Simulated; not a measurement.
# MoSe2: the cost of one run

Computed with an electronic-structure code (DFT PBEsol without U, plane waves, PAW, unless a step's input says otherwise).

## 1. The system as given

Symmetry: R3m, No. 160, trigonal system. The conventional cell has a = 3.292 Å, b = 3.292 Å, c = 19.392 Å, α = 90.00°, β = 90.00°, γ = 120.00°. Mo (site symmetry 3m) is surrounded by 6 Se at 2.49 Å. Se (site symmetry 3m) has 3 Mo at 2.49 Å as nearest neighbours.

Structure file:

```cif
data_structure
_symmetry_space_group_name_H-M 'P 1'
_symmetry_Int_Tables_number 1
_cell_length_a 6.7376
_cell_length_b 6.7376
_cell_length_c 6.7376
_cell_angle_alpha 28.281
_cell_angle_beta 28.281
_cell_angle_gamma 28.281
_cell_volume 60.67
loop_
_atom_site_label
_atom_site_type_symbol
_atom_site_fract_x
_atom_site_fract_y
_atom_site_fract_z
_atom_site_occupancy
Mo1 Mo 0.66670 0.66670 0.66670 1
Se1 Se 0.25037 0.25037 0.25037 1
Se2 Se 0.41670 0.41670 0.41670 1
```

Magnetic order typed: ferromagnetic.

An earlier series on this cell reached its lowest free state from «from atoms, symmetry kept, no search», perhaps among other starts (it ended without moments).

## 2. Random orbitals: single harmonics, second filling

File input.yaml:

```yaml
crystal:
  lattice:
    - [1.64600053, 0.95031885, 6.46399837]
    - [-1.64600053, 0.95031885, 6.46399837]
    - [0.0, -1.9006377, 6.46399837]
  atoms:
    - { symbol: Mo, position: [0.6667, 0.6667, 0.6667], spin: 0.3 }
    - { symbol: Se, position: [0.2503666667, 0.2503666667, 0.2503666667] }
    - { symbol: Se, position: [0.4167, 0.4167, 0.4167] }
basis:
  ecutwfc: 420
  ecutrho_ratio: 4
kpoints:
  mp_grid: { grid: [7, 7, 7] }
hamiltonian:
  xc: pbesol
  hubbard:
    sites:
      - { site: 0, l: d, u_eff: 0.0, starting_ns: [{ spin: up, occupation_matrix: s0up }, { spin: down, occupation_matrix: s0down }] }
    occupation_matrices:
      s0up:
        matrix:
          - [0.97, 0.0, 0.0, 0.0, 0.0]
          - [0.0, 0.02, 0.0, 0.0, 0.0]
          - [0.0, 0.0, 0.02, 0.0, 0.0]
          - [0.0, 0.0, 0.0, 0.02, 0.0]
          - [0.0, 0.0, 0.0, 0.0, 0.02]
      s0down:
        matrix:
          - [0.02, 0.0, 0.0, 0.0, 0.0]
          - [0.0, 0.02, 0.0, 0.0, 0.0]
          - [0.0, 0.0, 0.02, 0.0, 0.0]
          - [0.0, 0.0, 0.0, 0.02, 0.0]
          - [0.0, 0.0, 0.0, 0.0, 0.97]
    ns_hold: until_converged
scf:
  occupations: { method: gaussian, width: 0.05 }
  lower_state_search: "off"
  max_iter: 150
output:
  forces: true
  stress: true
  eigenvalues: true
  populations: true
  hubbard: { sites: [{ site: 0, l: d }] }
magnetization:
  spin_polarized: true
```

The typed matrices put 0.97 on the chosen orbitals and 0.02 on the others, and are held until the SCF converges, then released.

Run with:

```bash
$ dft run input.yaml --threads 2 --pin off --max-ram 3072MiB --backend cpu --events-out ev --progress --plain --runs-dir out
```

**Question.** How long does this run take on 2 threads of Intel Xeon 6975P-C (Granite Rapids), shared host, and how much memory does it need?

About 39 s, with a peak of 0.68 GiB.
